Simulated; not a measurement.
HfS:

```
Hf S
1.0
     3.38520    0.00000    0.00000
    -1.69260    2.93167    0.00000
     0.00000    0.00000    3.42924
Hf S
1 1
Cartesian
  0.0000 0.0000 0.0000
  1.6926 0.9772 1.7146
```

The cell comes from a database or a generator and needn't be the stable form of this composition.

- Program: an electronic-structure code
- Task: relaxation of cell and atoms
- Functional: B3LYP
- Potentials or basis: built-in PAW
- Cutoff: 420 eV (not typed: the program's choice for these potentials)
- k mesh: 5 × 5 × 4
- Occupations: fermi-dirac, width 0.05 eV
- Spin: no spin polarisation

At the start: volume 17.02 Å³/atom.

Problem. Where does the relaxation end?

Solution. It ends after 6 steps and the volume is 17.74 Å³/atom (+4.3 %); space group P-6m2 (No. 187, to 0.05 Å).

The path:
```tsv
step	energy change (eV)	largest force (eV/Å)	volume (Å³)
1	0.0000	0.0000	34.03
2	-0.0093	0.0000	36.66
3	-0.0289	0.0000	35.58
4	-0.0295	0.0000	35.50
5	-0.0295	0.0000	35.49
6	-0.0300	0.0000	35.49
```

Final structure:
```
Hf S
1.0
     3.42907    0.00000    0.00000
    -1.71454    2.96967    0.00000
     0.00000    0.00000    3.48510
Hf S
1 1
Direct
  0.00000 0.00000 0.00000
  0.66667 0.33333 0.50000
```

Caveat: the k mesh is coarse (spacing up to 0.46 Å⁻¹), so the values aren't converged, least of all with exact exchange; the plane-wave basis is chosen anew once the cell has moved, so the energies of steps on either side of that aren't comparable; the PAW data sets come from PBE, with cores solved anew for the run's functional, which leaves a small shift of forces and pressure.

Cost: a run of the B3LYP cell relaxation behind this (2 atoms in its input) needed 82 s of wall time on 2 threads of Arm Neoverse V1, with a peak memory of 0.73 GiB. Launch command: `dft run input.yaml --threads 2 --pin off --max-ram 5632MiB --backend cpu --events-out ev --progress --plain --runs-dir out`. The host was shared, so the time is rough. The program was a development build.
